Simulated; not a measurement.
# BAs with Sn replacing As: field gradients at two levels of theory

Cell: a supercell of BAs (zinc blende type, F-43m) built from an entry of the Crystallography Open Database (COD), with the ions relaxed around the defect (PBE).

```cif
data_SnB27As26
_symmetry_space_group_name_H-M 'F-43m'
_symmetry_Int_Tables_number 216
_cell_length_a 14.3310
_cell_length_b 14.3310
_cell_length_c 14.3310
_cell_angle_alpha 90.000
_cell_angle_beta 90.000
_cell_angle_gamma 90.000
loop_
_atom_site_label
_atom_site_type_symbol
_atom_site_symmetry_multiplicity
_atom_site_Wyckoff_symbol
_atom_site_fract_x
_atom_site_fract_y
_atom_site_fract_z
B1 B 16 e 0.4119 0.0881 0.4119
B3 B 24 g 0.7500 0.0825 0.7500
B5 B 48 h 0.7496 0.9167 0.5833
B14 B 4 d 0.7500 0.7500 0.7500
B18 B 16 e 0.0834 0.5834 0.9166
Sn Sn 4 a 0.5000 0.0000 0.5000
As29 As 48 h 0.6672 0.0012 0.6672
As32 As 16 e 0.8334 0.8334 0.6666
As36 As 16 e 0.1668 0.6668 0.8332
As42 As 24 f 0.0000 0.6668 0.0000
```

One atom of each set is listed; the run and its k-mesh use a cell of 54 atoms with edges of 10.13, 10.13, 10.13 Å.

First run. All values are calculated (DFT, PBE, plane waves and PAW, scalar-relativistic, 420 eV cutoff, Γ-centred 2×2×2 k-points, Fermi–Dirac smearing 0.01 eV, cell charge -1), not measured.

| site | V_zz (10²¹ V/m²) | η |
| --- | --- | --- |
| B1 | -1.04 | 0.00 |
| B3 | -0.26 | 0.86 |
| B5 | 0.053 | 0.86 |
| B18 | -0.026 | 0.00 |
| Sn | 0.00 | – |
| As29 | -3.28 | 0.62 |
| As32 | 0.30 | 0.00 |
| As36 | 0.44 | 0.00 |
| As42 | 0.34 | 0.96 |

Second run. The same atoms and settings, except that the functional is r2SCAN and the cutoff is 500 eV.

Question: What does the second run give?

Answer: 

```
site    V_zz     η  change of V_zz
  B1   -1.09  0.00           -0.05
  B3   -0.26  0.88            0.00
  B5   0.055  0.85            0.00
 B18  -0.027  0.00            0.00
  Sn    0.00     –            0.00
As29   -3.30  0.61           -0.02
As32    0.31  0.00           +0.01
As36    0.49  0.00           +0.05
As42    0.36  0.98           +0.02
```

The largest change of V_zz is on B1, from -1.04 to -1.09. In per cent, |V_zz| changes by +4 on B, +1 on As (all sites that start above 0.5). Other sites without a gradient aren't listed. Isomer shifts (Sn against SnO₂, from the density at the nucleus and a line fitted to measured compounds for each functional; the lines scatter by about 0.1 mm/s, so smaller changes between functionals mean little): Sn 1.36 → 1.47 mm/s.

The defect repeats with the cell of 54 atoms, so it feels its images: sites between two images don't show the values beside a lone defect, and zeros or small values of η there can come from the images' arrangement. The relaxation keeps the site symmetry -43m of the start, so the impurity can't leave its site; a start off the site could end lower. A uniform background compensates the cell's charge. Without spin–orbit coupling (the program notes it for Sn) the gradients can shift by some per cent, and by up to a factor of two, as the program warns.
For the first run: With a gap of 1.0 eV on this mesh, small gradients can still move by 0.1 × 10²¹ V/m² or more as the k-mesh gets denser.

Of two timed runs behind this (inputs of 54 atoms), the shorter took 31 s of wall time and the longer 50 s, on 4 threads of Intel Xeon Platinum 8488C (Sapphire Rapids). Launch command: `dft run input.yaml --threads 4 --pin off --max-ram 8192MiB --backend cpu --events-out ev --progress --plain --runs-dir out`. The hosts were shared, so the times are rough. The program was a development build.
